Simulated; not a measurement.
**TaS2: equation of state with PBE**

TaS2:

```
CELL_PARAMETERS angstrom
3.35000 0.00000 0.00000
-1.67500 2.90119 0.00000
0.00000 0.00000 5.86000
ATOMIC_POSITIONS crystal
Ta 0.00000 0.00000 0.00000
S 0.66667 0.33333 0.75000
S 0.33333 0.66667 0.25000
```

```
Program             : unnamed code
Task                : equation of state
Functional          : PBE
Potentials or basis : PseudoDojo stringent
Cutoff              : 1796 eV
Density cutoff      : 7184 eV
k mesh              : 9 × 9 × 5
Occupations         : fermi-dirac, width 0.05 eV
Spin                : no spin polarisation
```

The equilibrium volume is 20.24 Å³/atom (rough: see the caveat) and the bulk modulus at fixed shape and positions is 122 GPa (rough).

Energy against volume, from the lowest point:
| volume (Å³/atom) | energy (meV/atom) |
| --- | --- |
| 17.845 | 133.52 |
| 18.225 | 91.21 |
| 18.605 | 57.96 |
| 18.984 | 32.95 |
| 19.364 | 15.40 |
| 19.744 | 4.63 |
| 20.123 | 0.00 |

All runs of the series together: 65 s on 2 threads of Intel(R) Xeon(R) Platinum 8488C (Sapphire Rapids), on a shared host.

Caveat: the minimum lies near or beyond the end of the volumes run; the cell was scaled at fixed shape and fractional positions, which overstates the stiffness of a crystal with free parameters, most of all of layers and chains; this functional lacks dispersion, which binds the layers, so the pressure and a relaxed spacing across them are unreliable. The run has no spin-orbit coupling, so splittings on Ta are missing.
